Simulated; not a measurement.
# SrAlSi: strain energy, fitted

SrAlSi, P-6m2, a = 4.242 Å, c = 4.636 Å. The structure is a Materials Project entry; whether it is the stable form wasn't checked. The program: PBEsol, PAW, 420 eV, Γ-centred 12×12×10 mesh on 3 atoms, Gaussian smearing 0.10 eV; no spin polarisation. Series: biaxial strain in the a-b plane, c and atoms relaxed; x is the strain in per cent. y is the free energy over the unstrained cell, V0 = 24.080 Å³/atom.

| x (%) | y (meV/atom) |
| --- | --- |
| -3.0 | ? |
| -2.0 | 11.20 |
| -1.0 | 2.77 |
| 0.0 | 0.00 |
| 1.0 | 2.42 |
| 2.0 | 9.63 |
| 3.0 | 21.27 |

Q: Fit y = c2 x² + c3 x³ to the other rows, turn c2 into a modulus, and predict the missing energy.

A: Least squares on the rows shown. y = 2.6186 x² − 0.087244 x³. In eV per unit strain² c2 is 26.19; M is the biaxial modulus (E = M V0 ε²): 26.19 × 160.2 / (24.080) = 174 GPa. The unstrained cell keeps some stress along the strain, worth a slope of -0.12 meV/atom per %, which the form leaves out. At x = -3.0 the fit asked for gives 25.92 meV/atom. The run gave 25.80 meV/atom, so the fit is 0.12 meV/atom too high, within twice the rms miss on the fitted rows (0.09 meV/atom).

Wall-clock times with 3 atoms in the input, where recorded: PBEsol single point, 9.7 s; PBEsol cell relaxation (6 runs), 49 to 68 s each. They ran on one thread (processor not recorded). The times give a sense of scale, and aren't a controlled comparison. The program was a development build.
